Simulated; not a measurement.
**NiTe: a line through an energy map**

Aim: follow the energy of NiTe (P6_3/mmc, No. 194; 4 atoms in the cell) along one coordinate, volume per atom, with the other held at c/a of the conventional cell = 1.236.

Computed with an electronic-structure code (DFT PBE, scalar-relativistic, plane waves, PAW, unless a step's input says otherwise).

41 further runs of the same task are left out: 41 set aside as unsound or not needed.

**1. The structure to begin with**

The structure is hexagonal, space group P6_3/mmc (No. 194). Conventional cell: a = 4.029 Å, b = 4.029 Å, c = 5.291 Å, α = 90.00°, β = 90.00°, γ = 120.00°. Ni (site symmetry -3m) is surrounded by 2 Ni at 2.65 Å and 6 Te at 2.68 Å. Te (site symmetry -6m2) is surrounded by 6 Ni at 2.68 Å.

Structure file:

```cif
data_structure
_symmetry_space_group_name_H-M 'P 1'
_symmetry_Int_Tables_number 1
_cell_length_a 4.0295
_cell_length_b 4.0295
_cell_length_c 5.2908
_cell_angle_alpha 90.000
_cell_angle_beta 90.000
_cell_angle_gamma 120.000
_cell_volume 74.40
loop_
_atom_site_label
_atom_site_type_symbol
_atom_site_fract_x
_atom_site_fract_y
_atom_site_fract_z
_atom_site_occupancy
Ni1 Ni 0.00000 0.00000 0.00000 1
Ni2 Ni 0.00000 0.00000 0.50000 1
Te1 Te 0.33333 0.66667 0.25000 1
Te2 Te 0.66667 0.33333 0.75000 1
```

This cell was relaxed beforehand with the same method: volume 18.60 Å³/atom, gap on the mesh none (metal).

**2. What is varied**

The energy is mapped over volume and the cell's shape.

First coordinate, volume per atom: 9 values from 17.111 to 20.087 Å³. Second coordinate, c/a of the conventional cell: 9 values from 1.164 to 1.481.

Nothing else is relaxed (symmetry fixes all fractional coordinates). Energies count from the relaxed crystal. Points are written as (first, second).

**3. The run at (17.111 Å³, 1.236)**

Input file input.yaml:

```yaml
crystal:
  lattice:
    - [3.9985758366, 0.0, 0.0]
    - [-1.9992879183, 3.4628682535, 0.0]
    - [0.0, 0.0, 4.9430394493]
  atoms:
    - { symbol: Ni, position: [0.0, 0.0, 0.0] }
    - { symbol: Ni, position: [0.0, 0.0, 0.5] }
    - { symbol: Te, position: [0.3333333333, 0.6666666667, 0.25] }
    - { symbol: Te, position: [0.6666666667, 0.3333333333, 0.75] }
basis:
  ecutwfc: 520.0
kpoints:
  mp_grid: { grid: [12, 12, 8] }
hamiltonian:
  xc: pbe
scf:
  occupations: { method: gaussian, width: 0.15 }
output:
  forces: true
  stress: true
  eigenvalues: true
```

On the command line:

```
$ dft run input.yaml --threads 4 --pin off --max-ram 8192MiB --backend cpu --events-out ev --progress --plain --runs-dir out
```

The log of the run, cut to the lines that bear on the results:

```text
Warning: RAYON_NUM_THREADS=4 ignored (pool sized by the plan → 4); use --threads N
[...]
Pseudopotentials: kind: paw
Pseudopotential: Ni, paw, valence charge 18, recommended cutoff 420 eV (normal), Ni.paw
Pseudopotential: Te, paw, valence charge 16, recommended cutoff 420 eV (normal), Te.paw
Functional definition: PBE
[...]
Crystal: 4 atoms, lattice volume = 68.444 Å³
Basis set: ecut = 520 eV, 1873 PW (Γ), exchange–correlation on 60×60×80 points (8 copies of the dense FFT grid, shifted against one another)
Bands: 41, of which v1, the nominal top of the filled ones, is band 34 counted from 1 (33 counted from 0)
Symmetry: 24 space group operations
Space group: P63/mmc (ITA 194), of the structure as read, at distance tolerance 4.1e-5 Å
k-points: 95 of 1152
[...]
SCF iter   1: F=—  HF=-25639.854293 eV  |F-HF|=—  |Δ(HF+E_count)|=         —  Δρ=3.09e-3  dr2=4.49e-3  ethr=1.77e-3  ⟨swp⟩=6.5  Hψ=15106  notcnv=0
[...]
SCF iter   7: F=-25639.852605 eV  HF=-25639.852605 eV  |F-HF|=1.51e-9  |Δ(HF+E_count)|=   1.87e-7  Δρ=6.99e-6  dr2=4.12e-8  ethr=1.47e-10  ⟨swp⟩=7.8  Hψ=19112  notcnv=0
[...]
SCF converged after 7 iterations
Free energy (F): -25639.852605 eV
[...]
E sigma→0 (E₀):  -25639.837494 eV
Entropy (-TS):   -0.030222 eV (-7.556 meV/atom)
Fermi energy:    16.259312 eV
[...]
--- Forces (eV/Å), atoms counted from 1 ---
  atom   1  Ni     0.00000000     0.00000000     0.00000000
  atom   2  Ni     0.00000000    -0.00000000     0.00000000
  atom   3  Te     0.00000000     0.00000000     0.00000000
  atom   4  Te    -0.00000000    -0.00000000     0.00000000
[...]
--- Stress (GPa, compression-positive) ---
        8.105590       0.000000      -0.000000
        0.000000       8.105590      -0.000000
       -0.000000      -0.000000      14.441137
  P = ⅓ Tr σ = 10.2174 GPa (102.174 kbar)
--- Band table (eV; the first three rows and the last of 95) ---
[...]
```

Wall time 5.9 s (4 threads of Arm Neoverse V1, shared host); peak memory 0.58 GiB.

On the map this point reads 56 meV/atom.

**4. Grid point (17.483 Å³, 1.236)**

input.yaml: that of step 3 with these lines changed.

```diff
@@ -2,5 +2,5 @@
   lattice:
-    - [3.9985758366, 0.0, 0.0]
-    - [-1.9992879183, 3.4628682535, 0.0]
-    - [0.0, 0.0, 4.9430394493]
+    - [4.0273452276, 0.0, 0.0]
+    - [-2.0136726138, 3.487783277, 0.0]
+    - [0.0, 0.0, 4.9786041704]
   atoms:
```

On the command line:

```
$ dft run input.yaml --threads 4 --pin off --max-ram 8192MiB --backend cpu --events-out ev --progress --plain --runs-dir out
```

The log of the run, cut to the lines that bear on the results:

```text
[...]
SCF converged after 7 iterations
Free energy (F): -25639.933057 eV
[...]
E sigma→0 (E₀):  -25639.917450 eV
Entropy (-TS):   -0.031214 eV (-7.803 meV/atom)
Fermi energy:    15.790522 eV
[...]
--- Forces (eV/Å), atoms counted from 1 ---
  atom   1  Ni     0.00000000     0.00000000     0.00000000
  atom   2  Ni     0.00000000    -0.00000000     0.00000000
  atom   3  Te    -0.00000000    -0.00000000    -0.00000000
  atom   4  Te    -0.00000000     0.00000000     0.00000000
[...]
--- Stress (GPa, compression-positive) ---
        5.122300       0.000000      -0.000000
       -0.000000       5.122300      -0.000000
       -0.000000      -0.000000      11.259963
  P = ⅓ Tr σ = 7.1682 GPa (71.682 kbar)
--- Band table (eV; the first three rows and the last of 95) ---
[...]
```

Wall time 5.3 s (4 threads of Arm Neoverse V1, shared host); peak memory 0.59 GiB.

Energy on the map's scale: 36 meV/atom.

**5. The run at (17.855 Å³, 1.236)**

input.yaml: that of step 4 with these lines changed.

```diff
@@ -2,5 +2,5 @@
   lattice:
-    - [4.0273452276, 0.0, 0.0]
-    - [-2.0136726138, 3.487783277, 0.0]
-    - [0.0, 0.0, 4.9786041704]
+    - [4.0557093592, 0.0, 0.0]
+    - [-2.0278546796, 3.5123473354, 0.0]
+    - [0.0, 0.0, 5.0136679098]
   atoms:
```

On the command line:

```
$ dft run input.yaml --threads 4 --pin off --max-ram 8192MiB --backend cpu --events-out ev --progress --plain --runs-dir out
```

The log of the run, cut to the lines that bear on the results:

```text
[...]
SCF converged after 7 iterations
Free energy (F): -25639.986821 eV
[...]
E sigma→0 (E₀):  -25639.970715 eV
Entropy (-TS):   -0.032212 eV (-8.053 meV/atom)
Fermi energy:    15.340767 eV
[...]
--- Forces (eV/Å), atoms counted from 1 ---
  atom   1  Ni    -0.00000000     0.00000000     0.00000000
  atom   2  Ni    -0.00000000     0.00000000     0.00000000
  atom   3  Te    -0.00000000     0.00000000     0.00000000
  atom   4  Te    -0.00000000    -0.00000000     0.00000000
[...]
--- Stress (GPa, compression-positive) ---
        2.479645       0.000000       0.000000
        0.000000       2.479645       0.000000
        0.000000       0.000000       8.427523
  P = ⅓ Tr σ = 4.4623 GPa (44.623 kbar)
--- Band table (eV; the first three rows and the last of 95) ---
[...]
```

Wall time 5.6 s (4 threads of Arm Neoverse V1, shared host); peak memory 0.59 GiB.

That is 23 meV/atom from the zero.

**6. Changed: ecutrho_ratio 9, basis.precision f64, xc rpbe, eigensolver.kind davidson, ecutwfc left out**

input.yaml: that of step 5 with these lines changed.

```diff
@@ -11,3 +11,4 @@
 basis:
-  ecutwfc: 520.0
+  ecutrho_ratio: 9
+  precision: f64
 kpoints:
@@ -15,8 +16,9 @@
 hamiltonian:
-  xc: pbe
+  xc: rpbe
 scf:
   occupations: { method: gaussian, width: 0.15 }
+  eigensolver: { kind: davidson }
 output:
   forces: true
+  eigenvalues: true
   stress: true
-  eigenvalues: true
```

On the command line:

```
$ dft run input.yaml --threads 4 --pin off --max-ram 8192MiB --backend cpu --events-out ev --progress --plain --runs-dir out
```

The log of the run, cut to the lines that bear on the results:

```text
Warning: RAYON_NUM_THREADS=4 ignored (pool sized by the plan → 4); use --threads N
[...]
Pseudopotentials: kind: paw
Pseudopotential: Ni, paw, valence charge 18, recommended cutoff 420 eV (normal), Ni.paw
Pseudopotential: Te, paw, valence charge 16, recommended cutoff 420 eV (normal), Te.paw
Functional definition: RPBE
[...]
Crystal: 4 atoms, lattice volume = 71.420 Å³
Basis set: ecut = 420 eV, 1397 PW (Γ), exchange–correlation on 90×90×108 points (8 copies of the dense FFT grid, shifted against one another)
Bands: 41, of which v1, the nominal top of the filled ones, is band 34 counted from 1 (33 counted from 0)
Symmetry: 24 space group operations
Space group: P63/mmc (ITA 194), of the structure as read, at distance tolerance 4.1e-5 Å
k-points: 95 of 1152
[...]
SCF iter   1: F=—  HF=-25667.567925 eV  |F-HF|=—  |Δ(HF+E_count)|=         —  Δρ=6.89e-3  dr2=1.98e-2  ethr=1.77e-3  ⟨swp⟩=9.3  Hψ=17174  notcnv=0
[...]
SCF iter   6: F=-25667.566675 eV  HF=-25667.566675 eV  |F-HF|=3.36e-8  |Δ(HF+E_count)|=   1.19e-6  Δρ=1.06e-5  dr2=4.57e-8  ethr=1.49e-9  ⟨swp⟩=5.0  Hψ=13010  notcnv=0
[...]
SCF converged after 6 iterations
Free energy (F): -25667.566675 eV
[...]
E sigma→0 (E₀):  -25667.550583 eV
Entropy (-TS):   -0.032184 eV (-8.046 meV/atom)
Fermi energy:    15.460052 eV
[...]
--- Forces (eV/Å), atoms counted from 1 ---
  atom   1  Ni     0.00000000     0.00000000     0.00000000
  atom   2  Ni     0.00000000     0.00000000     0.00000000
  atom   3  Te    -0.00000000     0.00000000     0.00000000
  atom   4  Te    -0.00000000    -0.00000000     0.00000000
[...]
--- Stress (GPa, compression-positive) ---
        5.237098       0.000000       0.000000
        0.000000       5.237098       0.000000
        0.000000       0.000000      11.347981
  P = ⅓ Tr σ = 7.2741 GPa (72.741 kbar)
--- Band table (eV; the first three rows and the last of 95) ---
[...]
```

Run time: 5.4 s. Hardware: 4 threads of Arm Neoverse V1, shared host; peak memory 0.58 GiB.

| run | ending | energy change | pressure (GPa) | gap (eV) | force (eV/Å) | cycles | time |
| --- | --- | --- | --- | --- | --- | --- | --- |
| step 5 | converged | - | 4.5 | 0.00 | 0.00 | 7 | 5.6 s |
| variant | converged | not comparable | 7.3 | 0.00 | 0.00 | 6 | 5.4 s |

A change of functional puts the total energy on another scale; the pressure goes from 4.5 to 7.3 GPa. The numerical grids and cutoff changed too.

**7. The run at (18.227 Å³, 1.236)**

input.yaml: that of step 5 with these lines changed.

```diff
@@ -2,5 +2,5 @@
   lattice:
-    - [4.0557093592, 0.0, 0.0]
-    - [-2.0278546796, 3.5123473354, 0.0]
-    - [0.0, 0.0, 5.0136679098]
+    - [4.0836822083, 0.0, 0.0]
+    - [-2.0418411041, 3.5365725334, 0.0]
+    - [0.0, 0.0, 5.0482479459]
   atoms:
```

On the command line:

```
$ dft run input.yaml --threads 4 --pin off --max-ram 8192MiB --backend cpu --events-out ev --progress --plain --runs-dir out
```

The log of the run, cut to the lines that bear on the results:

```text
[...]
SCF converged after 8 iterations
Free energy (F): -25640.016888 eV
[...]
E sigma→0 (E₀):  -25640.000281 eV
Entropy (-TS):   -0.033215 eV (-8.304 meV/atom)
Fermi energy:    14.908973 eV
[...]
--- Forces (eV/Å), atoms counted from 1 ---
  atom   1  Ni    -0.00000000     0.00000000     0.00000000
  atom   2  Ni     0.00000000    -0.00000000     0.00000000
  atom   3  Te    -0.00000000     0.00000000     0.00000000
  atom   4  Te     0.00000000    -0.00000000     0.00000000
[...]
--- Stress (GPa, compression-positive) ---
        0.138266      -0.000000       0.000000
       -0.000000       0.138266      -0.000000
        0.000000      -0.000000       5.904541
  P = ⅓ Tr σ = 2.0604 GPa (20.604 kbar)
--- Band table (eV; the first three rows and the last of 95) ---
[...]
```

Wall time 5.5 s (4 threads of Arm Neoverse V1, shared host); peak memory 0.6 GiB.

Energy on the map's scale: 15 meV/atom.

(Continued in part 2 of 2.)
